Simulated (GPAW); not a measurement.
The system is BeS.

```
S Be
1.0
     0.00000    2.42500    2.42500
     2.42500    0.00000    2.42500
     2.42500    2.42500    0.00000
S Be
1 1
Direct
  0.75000 0.75000 0.75000
  0.00000 0.00000 0.00000
```

* Program: GPAW 26.7.0
* Task: relaxation of cell and atoms
* Functional: RPBE
* Potentials or basis: the program's PAW data sets (release 1.2.1) made for this functional
* Cutoff: 800 eV
* Basis: pw
* k mesh: 9 × 9 × 9
* Occupations: fermi-dirac, width 0.05 eV
* Spin: no spin polarisation

At the start: pressure 4.7 GPa; volume 14.26 Å³/atom.

Question: How do energy, volume and symmetry change on relaxing?

Answer: Over 3 steps the energy falls by 10.2 meV/atom and the volume is 14.95 Å³/atom (+4.8 %); space group F-43m (No. 216, to 0.05 Å).

The path:
```csv
step,energy change (eV),largest force (eV/Å),pressure (GPa),volume (Å³)
1,0.0000,0.0000,4.69,28.52
2,-0.0068,0.0000,3.77,28.78
3,-0.0203,0.0000,0.15,29.89
```

Final structure:
```
S Be
1.0
     0.00000    2.46326    2.46326
     2.46326    0.00000    2.46326
     2.46326    2.46326    0.00000
S Be
1 1
Direct
  0.75000 0.75000 0.75000
  0.00000 0.00000 0.00000
```

Caveat: the real-space grid changes only in steps as the cell moves.

Time and hardware: the RPBE cell relaxation behind this (2 atoms in its input) took 37 s of wall time on one thread of Arm Neoverse V1. The host was shared, so the time is rough.
